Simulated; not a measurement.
# TaRu (211): surface energy and levels, part 2 of 2

The task, for TaRu: compute energy, relaxation and work function or band edges of the (211) face.

DFT PBE, scalar-relativistic, plane waves, PAW.

### 5 All atoms of the slab relaxed

Contents of input.yaml:

```yaml
crystal:
  lattice:
    - [4.5886137093, 0.0, 0.0]
    - [-0.5171399633, 5.4890028381, 0.0]
    - [0.0, 0.0, 23.8855007577]
  atoms:
    - { symbol: Ta, position: [0.5174708018, 0.1550194655, 0.3139980223] }
    - { symbol: Ru, position: [0.5174708018, 0.6550194655, 0.3139980223] }
    - { symbol: Ta, position: [0.0349416036, 0.8100389309, 0.3671414445] }
    - { symbol: Ru, position: [0.0349416036, 0.3100389309, 0.3671414445] }
    - { symbol: Ta, position: [0.5524124054, 0.4650583964, 0.4202848667] }
    - { symbol: Ru, position: [0.5524124054, 0.9650583964, 0.4202848667] }
    - { symbol: Ta, position: [0.0698832072, 0.1200778619, 0.4734282889] }
    - { symbol: Ru, position: [0.0698832072, 0.6200778619, 0.4734282889] }
    - { symbol: Ta, position: [0.587354009, 0.7750973273, 0.5265717111] }
    - { symbol: Ru, position: [0.587354009, 0.2750973273, 0.5265717111] }
    - { symbol: Ta, position: [0.1048248108, 0.4301167928, 0.5797151333] }
    - { symbol: Ru, position: [0.1048248108, 0.9301167928, 0.5797151333] }
    - { symbol: Ta, position: [0.6222956126, 0.0851362582, 0.6328585555] }
    - { symbol: Ru, position: [0.6222956126, 0.5851362582, 0.6328585555] }
    - { symbol: Ta, position: [0.1397664144, 0.7401557237, 0.6860019777] }
    - { symbol: Ru, position: [0.1397664144, 0.2401557237, 0.6860019777] }
basis:
  ecutwfc: 420
kpoints:
  mp_grid: { grid: [8, 7, 1] }
hamiltonian:
  xc: pbe
scf:
  occupations: { method: gaussian, width: 0.1 }
output:
  forces: true
  eigenvalues: true
relax:
  adjacent_minimum: "off"
  f_tol: 0.02
  max_steps: 60
efield:
  axis: 3
  dipole_correction: true
  ramp_width: 0.04
```

Run with:

```console
dft run input.yaml --threads 8 --pin off --max-ram 15360MiB --backend cpu --events-out ev --progress --plain --runs-dir out
```

Log:

```text
Warning: RAYON_NUM_THREADS=8 ignored (pool sized by the plan → 8); use --threads N
Engine: dft, x86_64-unknown-linux-gnu
Pseudopotentials: kind: paw
Pseudopotential: Ta, paw, valence charge 13, recommended cutoff 420 eV (normal), Ta.paw
Pseudopotential: Ru, paw, valence charge 16, recommended cutoff 420 eV (normal), Ru.paw
Functional definition: PBE
  parameter kappa = 0.804
  parameter beta = 0.06672455060314922
  exchange = pbe_x(kappa = kappa, mu = beta*pi^2/3)
  correlation = pbe_c(beta = beta)
Crystal: 16 atoms, lattice volume = 601.602 Å³
Basis set: ecut = 420 eV, 11789 PW (Γ), exchange–correlation on 64×80×320 points (8 copies of the dense FFT grid, shifted against one another)
Bands: 140, of which v1, the nominal top of the filled ones, is band 116 counted from 1 (115 counted from 0)
Symmetry: 1 space group operations
k-points: 29 of 56 (time reversal used)
Non-local potential: Ta, projectors of the file, l = 0: 3, l = 1: 2, l = 2: 2, l = 3: 1
Non-local potential: Ru, projectors of the file, l = 0: 3, l = 1: 2, l = 2: 2, l = 3: 1
PAW form: soft (Blöchl's): semilocal exchange-correlation on the pseudo side does not see the compensation charge
PAW one-centre angular grid: Ta, 590 points (default); XC on 64 Gauss nodes
PAW one-centre angular grid: Ru, 590 points (default); XC on 64 Gauss nodes
Initial density: superposition of atomic densities (neutral atoms: chi_scale 0, normalization atom), corrected by the library's trained network
Initial wavefunctions: pseudopotential atomic-orbital guess
Functional: x = pbe(κ = 0.804, μ = 0.2195149727645171), c = pbe(β = 0.06672455060314922)
SCF iter   1: F=—  HF=-126483.611004 eV  |F-HF|=—  |Δ(HF+E_count)|=         —  Δρ=5.12e-3  dr2=2.45e-1  ethr=1.77e-3  p=-0.000 e·Å  D=-3.80e-12 V/Å  ΔV_dip=0.00 eV  dr2_dipole=5.46e-7  V_vac-E_F(+/−)=4.08/4.08 eV  ⟨swp⟩=8.8  Hψ=19044  notcnv=0
efield: sawtooth ramp at fractional position 0.9800 (placed from the atoms, in the widest stretch of the axis that holds none; the zero of the levels goes with the place), width 0.0400; the density the first Hamiltonian is built on has a dipole p = -0.000 e·Å; the dipole correction subtracts the counter field D = -3.80e-12 V/Å, which shifts the + side's vacuum level by +0.00 eV against the − side's; the planar-averaged density in the ramp window peaks in size at 3.8e-5 e/Å³
preconditioner: auto → LDOS  [metal: Δε(μ)=0.002 eV  Ē_g=4.071 eV  σ=0.100 eV  W_gap=0.01  n_scr=130 (ndim 8)  ℏωp=15.4 eV  f_vac=0.496  D(μ)=17.82/eV (n_scr^D=126)  β→1.0]
SCF iter   2: F=—  HF=-126483.614936 eV  |F-HF|=—  |Δ(HF+E_count)|=   3.93e-3  Δρ=4.04e-3  dr2=1.58e-1  ethr=1.06e-4  p=0.000 e·Å  D=1.54e-5 V/Å  ΔV_dip=-0.00 eV  dr2_dipole=2.90e-7  V_vac-E_F(+/−)=4.21/4.22 eV  ⟨swp⟩=2.2  Hψ=7396  notcnv=0  defer=82
SCF iter   3: F=—  HF=-126483.601212 eV  |F-HF|=—  |Δ(HF+E_count)|=   1.37e-2  Δρ=1.56e-3  dr2=2.46e-2  ethr=6.83e-5  p=-0.000 e·Å  D=-1.34e-6 V/Å  ΔV_dip=0.00 eV  dr2_dipole=1.37e-8  V_vac-E_F(+/−)=4.18/4.18 eV  ⟨swp⟩=2.0  Hψ=6096  notcnv=0  defer=82
SCF iter   4: F=—  HF=-126483.599369 eV  |F-HF|=—  |Δ(HF+E_count)|=   1.84e-3  Δρ=3.11e-4  dr2=1.16e-3  ethr=1.06e-5  p=0.000 e·Å  D=2.29e-6 V/Å  ΔV_dip=-0.00 eV  dr2_dipole=1.64e-8  V_vac-E_F(+/−)=4.20/4.20 eV  ⟨swp⟩=2.1  Hψ=4977  notcnv=0  defer=82
SCF iter   5: F=—  HF=-126483.599238 eV  |F-HF|=—  |Δ(HF+E_count)|=   1.31e-4  Δρ=1.13e-4  dr2=1.79e-4  ethr=5.01e-7  p=0.000 e·Å  D=3.35e-7 V/Å  ΔV_dip=-0.00 eV  dr2_dipole=1.43e-8  V_vac-E_F(+/−)=4.20/4.20 eV  ⟨swp⟩=2.0  Hψ=5806  notcnv=0  defer=3
SCF iter   6: F=—  HF=-126483.599270 eV  |F-HF|=—  |Δ(HF+E_count)|=   3.22e-5  Δρ=3.97e-5  dr2=1.84e-5  ethr=7.73e-8  p=0.000 e·Å  D=4.21e-7 V/Å  ΔV_dip=-0.00 eV  dr2_dipole=1.50e-11  V_vac-E_F(+/−)=4.20/4.20 eV  ⟨swp⟩=2.0  Hψ=6745  notcnv=0  defer=3
SCF iter   7: F=-126483.599273 eV  HF=-126483.599274 eV  |F-HF|=1.62e-6  |Δ(HF+E_count)|=   4.65e-6  Δρ=1.69e-5  dr2=3.90e-6  ethr=4.31e-9  p=-0.000 e·Å  D=-4.68e-8 V/Å  ΔV_dip=0.00 eV  dr2_dipole=7.25e-10  V_vac-E_F(+/−)=4.20/4.20 eV  ⟨swp⟩=13.4  Hψ=19665  notcnv=0
SCF 1 converged in 7 iterations: F = -126483.599273 eV  dr2 = 3.90e-6
relax step   1: F+E_penalty+E_count = -126483.59927279 eV  Δ(F+E_penalty+E_count) = +0.000e0 eV  max|allowed force component| = 1.998e0 eV/Å  Δτ_max = 0.0000 Å  (7 SCF iters, dr2 threshold 1.00e-5 eV, accepted)
[... from here on, the SCF cycles and remarks between the steps are left out ...]
relax step   2: F+E_penalty+E_count = -126484.65040740 eV  Δ(F+E_penalty+E_count) = -1.051e0 eV  max|allowed force component| = 5.030e-1 eV/Å  Δτ_max = 0.1993 Å  (6 SCF iters, dr2 threshold 1.00e-4 eV, accepted)
relax step   3: F+E_penalty+E_count = -126484.92612228 eV  Δ(F+E_penalty+E_count) = -2.757e-1 eV  max|allowed force component| = 3.211e-1 eV/Å  Δτ_max = 0.1804 Å  (7 SCF iters, dr2 threshold 1.58e-5 eV, accepted)
relax step   4: F+E_penalty+E_count = -126485.01981759 eV  Δ(F+E_penalty+E_count) = -9.370e-2 eV  max|allowed force component| = 2.359e-1 eV/Å  Δτ_max = 0.1759 Å  (8 SCF iters, dr2 threshold 6.53e-6 eV, accepted)
relax step   5: F+E_penalty+E_count = -126485.02980719 eV  Δ(F+E_penalty+E_count) = -9.990e-3 eV  max|allowed force component| = 3.576e-1 eV/Å  Δτ_max = 0.0651 Å  (7 SCF iters, dr2 threshold 2.27e-5 eV, accepted)
relax step   6: F+E_penalty+E_count = -126485.05050532 eV  Δ(F+E_penalty+E_count) = -2.070e-2 eV  max|allowed force component| = 8.375e-2 eV/Å  Δτ_max = 0.0480 Å  (6 SCF iters, dr2 threshold 6.90e-5 eV, accepted)
relax step   7: F+E_penalty+E_count = -126485.05092105 eV  Δ(F+E_penalty+E_count) = -4.157e-4 eV  max|allowed force component| = 5.061e-2 eV/Å  Δτ_max = 0.0246 Å  (7 SCF iters, dr2 threshold 4.38e-7 eV, accepted)
relax step   8: F+E_penalty+E_count = -126485.05278228 eV  Δ(F+E_penalty+E_count) = -1.861e-3 eV  max|allowed force component| = 1.590e-2 eV/Å  Δτ_max = 0.0140 Å  (7 SCF iters, accepted)
SCF converged after 7 iterations
Free energy (F): -126485.052782 eV
Harris-Foulkes:  -126485.052782 eV  (|F-HF|=5.05e-9)
Internal energy: -126484.979320 eV  (E = F + TS)
E sigma→0 (E₀):  -126485.016051 eV
Entropy (-TS):   -0.073463 eV (-4.591 meV/atom)
Fermi energy:    6.648687 eV
Dipole field:    D = -0.000004 V/Å  (p = -0.000013 e·Å, saw-weighted, corrected)
Work function:   Φ+ = 4.1225 eV   Φ− = 4.1224 eV
Levels:          The Fermi level and band energies are counted from a zero that moves with the ramp; work functions are not
--- Per-component energies (eV) ---
  E_band       = -4759.220212
  E_kinetic    = 7025.985710
  E_local      = -274335.104881  (includes V_loc(G=0)·N_el)
  E_nonlocal   = 2863.925321
  E_hartree    = 132948.373333
  E_xc         = -3261.963187
  E_vxc        = -3532.034516  (∫ρ·V_xc dr)
  E_paw        = -94859.306960  (= ΣΔE_a)
  E_vpaw       = -2678.696659  (= ΣTr[D̂ρ^β])
  E_aug_tail   = -0.000222  (compensation charges beyond the density's cutoff)
  E_efield     = 0.000000  (sawtooth field / dipole correction)
  E_vefield    = 0.000000  (∫n·V_field dr)
  E_ewald      = 103133.111566
  E_smearing   = -0.073463  (= −TS)
  E_closure    = 0.000000  (closes the sum)
  Σ components = -126485.052782   (vs F -126485.052782, Δ=0.00e0)
--- Forces (eV/Å), atoms counted from 1 ---
  atom   1  Ta     0.00117752    -0.00178365    -0.00384326
  atom   2  Ru     0.00144496     0.00841338    -0.00316821
  atom   3  Ta     0.00263447    -0.01227526    -0.00194471
  atom   4  Ru    -0.00106573     0.00378105    -0.01045025
  atom   5  Ta    -0.00293516    -0.00264293     0.00906097
  atom   6  Ru    -0.00334163     0.00314871     0.01299534
  atom   7  Ta     0.00412968     0.01142998     0.01589918
  atom   8  Ru     0.00245164    -0.00567092    -0.00234518
  atom   9  Ta    -0.00410081    -0.01134585    -0.01576812
  atom  10  Ru    -0.00253230     0.00561443     0.00236333
  atom  11  Ta     0.00296397     0.00261849    -0.00903582
  atom  12  Ru     0.00335734    -0.00319188    -0.01305130
  atom  13  Ta    -0.00263619     0.01226423     0.00194654
  atom  14  Ru     0.00110867    -0.00371413     0.01042698
  atom  15  Ta    -0.00118287     0.00174548     0.00382138
  atom  16  Ru    -0.00147643    -0.00839169     0.00310467
  max |Σ_I F_I| component: 1.15e-5 eV/Å
--- Band table (eV; the first three rows and the last of 29) ---
  k-point 0: bands = ["-66.3440", "-66.3436", "-66.1206", "-66.1164", "-66.0519", "-66.0519", "-65.7372", "-65.7372", "-61.9318", "-61.9318", "-61.7652", "-61.7651", "-61.7385", "-61.7284", "-61.6901", "-61.6871", "-36.4757", "-36.4724", "-36.3499", "-36.3455", "-36.3417", "-36.3330", "-36.2065", "-36.1917", "-36.1649", "-36.1518", "-36.1433", "-36.1361", "-36.1001", "-36.1001", "-36.0972", "-36.0901", "-35.9980", "-35.9969", "-35.8584", "-35.8584", "-35.7774", "-35.7774", "-35.7426", "-35.7426", "-28.5882", "-28.5871", "-28.4246", "-28.4231", "-28.3739", "-28.3628", "-28.3517", "-28.3252", "-28.3247", "-28.2963", "-28.2621", "-28.2591", "-28.2576", "-28.2330", "-28.2072", "-28.1945", "-28.1942", "-28.1568", "-28.1556", "-28.1487", "-28.0867", "-28.0701", "-28.0542", "-28.0309", "-1.4113", "-0.3502", "1.0457", "1.0811", "1.2751", "1.4498", "1.4502", "1.8048", "1.8305", "1.8584", "2.0735", "2.0740", "2.2628", "2.5060", "2.5225", "2.6309", "2.7883", "2.8904", "2.9238", "3.1040", "3.1197", "3.3372", "3.4379", "3.4417", "3.5581", "3.5851", "3.7200", "3.7932", "3.8691", "3.8880", "4.0595", "4.1581", "4.1794", "4.2545", "4.3601", "4.3791", "4.4413", "4.6523", "4.7342", "4.8602", "4.9525", "5.0364", "5.0556", "5.2383", "5.3433", "5.4513", "5.9022", "6.5062", "6.5806", "6.6967", "6.8843", "7.0070", "7.0714", "7.1730", "7.2059", "7.2385", "7.2805", "7.3795", "7.5896", "7.6818", "7.7088", "7.7995", "7.9150", "8.0085", "8.0352", "8.2053", "8.3441", "8.4334", "8.4437", "8.5469", "8.7114", "8.7144", "8.8292", "8.9385", "9.0360", "9.1239"]
[... 3 lines left out ...]
--- Relaxed structure (8 steps of the walk, 8 accepted, 0 SCFs on fresh bases) ---
  F+E_penalty+E_count = -126485.05278228 eV   max|allowed force component| = 1.590e-2 eV/Å
  atoms:
    - { symbol: Ta, position: [0.5691818275168192, 0.11858532853416036, 0.31958837599476286] }
    - { symbol: Ru, position: [0.5415330725280053, 0.6250734895304667, 0.32222435889494927] }
    - { symbol: Ta, position: [0.050902103837265615, 0.7780280645514026, 0.35970417054282755] }
    - { symbol: Ru, position: [0.05949903019207837, 0.25970565319377287, 0.3662996126313334] }
    - { symbol: Ta, position: [0.5573209443801468, 0.46283992014907144, 0.41958642357329473] }
    - { symbol: Ru, position: [0.5517120828804288, 0.9679890213732868, 0.42044913098643494] }
    - { symbol: Ta, position: [0.07353527946076795, 0.13119090243687212, 0.4725149627197137] }
    - { symbol: Ru, position: [0.052103153528211224, 0.6374720869738424, 0.4683332017369019] }
    - { symbol: Ta, position: [0.5837010950897294, 0.7639825459228914, 0.5274846045294315] }
    - { symbol: Ru, position: [0.6051365458601179, 0.2577036854039536, 0.5316667137140169] }
    - { symbol: Ta, position: [0.09991596464411034, 0.4323360431106944, 0.5804135843169006] }
    - { symbol: Ru, position: [0.10552412325085048, 0.9271877017217613, 0.5795510454044901] }
    - { symbol: Ta, position: [0.60633564333293, 0.11714722493497906, 0.6402957955227983] }
    - { symbol: Ru, position: [0.5977368845521991, 0.6354683141552153, 0.6337004258309248] }
    - { symbol: Ta, position: [0.08805523089052861, 0.776590570250858, 0.6804116803143118] }
    - { symbol: Ru, position: [0.11570474765581076, 0.2701009611567706, 0.6777759132869077] }
```

Run time: 3.8 min. Hardware: 8 threads of Intel Xeon at 2.60GHz (Ice Lake), shared host; peak memory 4.2 GiB.

The steps of the relaxation:

```
step  E - E(step 1) (eV/cell)  largest force component (eV/Å)
   1                   0.0000                          1.9984
   2                  -1.0511                          0.5030
   3                  -1.3268                          0.3211
   4                  -1.4205                          0.2359
   5                  -1.4305                          0.3576
   6                  -1.4512                          0.0838
   7                  -1.4516                          0.0506
   8                  -1.4535                          0.0159
```

Step 1 is the start.

From the log: work function 4.12 eV.

Plane-averaged electrostatic potential energy of an electron across the slab, counted from the Fermi level:

(z (Å), V (eV)): (1.79, 4.12), (2.09, 4.12), (2.69, 4.12), (2.99, 4.12), (3.58, 4.12), (3.88, 4.12), (4.18, 4.11), (4.78, 4.08), (5.08, 4.04), (5.37, 3.96), (5.97, 3.48), (6.27, 2.82), (6.87, -1.39), (7.17, -6.55), (7.46, -12.01), (8.06, -15.43), (8.36, -15.37), (8.96, -12.49), (9.26, -10.13), (9.55, -10.49), (10.15, -13.79), (10.45, -12.74), (11.05, -13.63), (11.35, -13.29), (11.64, -10.52), (12.24, -10.52), (12.54, -13.29), (12.84, -13.63), (13.44, -12.74), (13.73, -13.79), (14.33, -10.49), (14.63, -10.13), (14.93, -12.49), (15.53, -15.37), (15.82, -15.43), (16.42, -12.01), (16.72, -6.55), (17.02, -1.39), (17.62, 2.82), (17.91, 3.48), (18.51, 3.96), (18.81, 4.04), (19.11, 4.08), (19.71, 4.11), (20.00, 4.12), (20.30, 4.12), (20.90, 4.12), (21.20, 4.12), (21.80, 4.12), (22.09, 4.12)

### 6 Surface energy and levels of (211)

The surface energy is (E_slab − N·E_bulk) / 2A, with N = 16 atoms and A = 25.19 Å².

|  | as cut | relaxed |
| --- | --- | --- |
| surface energy, mean of both faces | 2.83 J/m² | 2.36 J/m² |
| work function | 4.20 eV | 4.12 eV |
| dipole along +c (e·Å/cell) | 0.000 | 0.000 |

How the layers moved (bottom to top):

```tsv
plane	atoms	spacing to the next, as cut (Å)	relaxed (Å)	change (%)	rumpling (Å)
1	TaRu	1.269	1.005	-20.8	0.063
2	TaRu	1.269	1.362	+7.3	0.158
3	TaRu	1.269	1.204	-5.2	0.021
4	TaRu	1.269	1.413	+11.3	0.100
5	TaRu	1.269	1.204	-5.1	0.100
6	TaRu	1.269	1.362	+7.3	0.021
7	TaRu	1.269	1.005	-20.8	0.158
8	TaRu				0.063
```

### 7 What came out

What follows sums up all 2 parts.

| quantity | value |
| --- | --- |
| surface energy, (211), cut with TaRu on top | 2.36 J/m² |
| work function, (211), cut with TaRu on top | 4.12 eV |

What this shows: The outermost spacing at the top of (211) contracts by 20.8 %, and relaxation gains 0.465 J/m² a face. Inner planes relax by over 3 % too, so the slab is too thin to hold a bulk-like region. Spin-orbit coupling is left out for Ta.
